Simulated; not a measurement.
Input of a run:

The input input.yaml:

```yaml
crystal:
  lattice:
    - [3.0, 0.0, 0.0]
    - [0.0, 3.0, 0.0]
    - [0.0, 0.0, 3.38]
  atoms:
    - { symbol: Ru, position: [0.5, 0.5, 0.5] }
    - { symbol: Nb, position: [0.0, 0.0, 0.0] }
hamiltonian:
  xc: pbesol
  pseudopotentials: { kind: paw }
kpoints:
  mp_grid: { grid: [9, 9, 8] }
scf:
  occupations: { method: fermi_dirac, width: 0.05 }
output:
  forces: true
  stress: true
  eigenvalues: true
  write_density: true
  write_potential: true
  elf: true
  volumetric_format: npy
relax:
  f_tol: 0.01
  max_steps: 40
  cell: { stress_tol: 0.05, p_target: 20.0 }
```

Potentials or basis: built-in PAW.

The run is started by

```sh
$ dft run input.yaml --threads 2 --pin off --max-ram 5632MiB --backend cpu --events-out ev --progress --plain --runs-dir out
```

Q: Estimate the relaxed cell.

A: a = 2.968 Å, b = 2.968 Å, c = 3.282 Å, α = 90.00°, β = 90.00°, γ = 90.00°.

Q: What does it give for the space group after relaxing (to 0.05 Å)?

A: P4/mmm (No. 123).

Final structure:
```xyz
2
Lattice="2.9684 0.0000 0.0000 0.0000 2.9684 0.0000 0.0000 0.0000 3.2824" Properties=species:S:1:pos:R:3 pbc="T T T"
Ru    1.4842    1.4842    1.6412
Nb    0.0000    0.0000    0.0000
```

Run time: the PBEsol cell relaxation behind this (2 atoms in its input) took 9 s on 2 threads of Arm Neoverse V2, with a peak memory of 0.34 GiB. The host was shared, so the time is rough. The program was a development build.
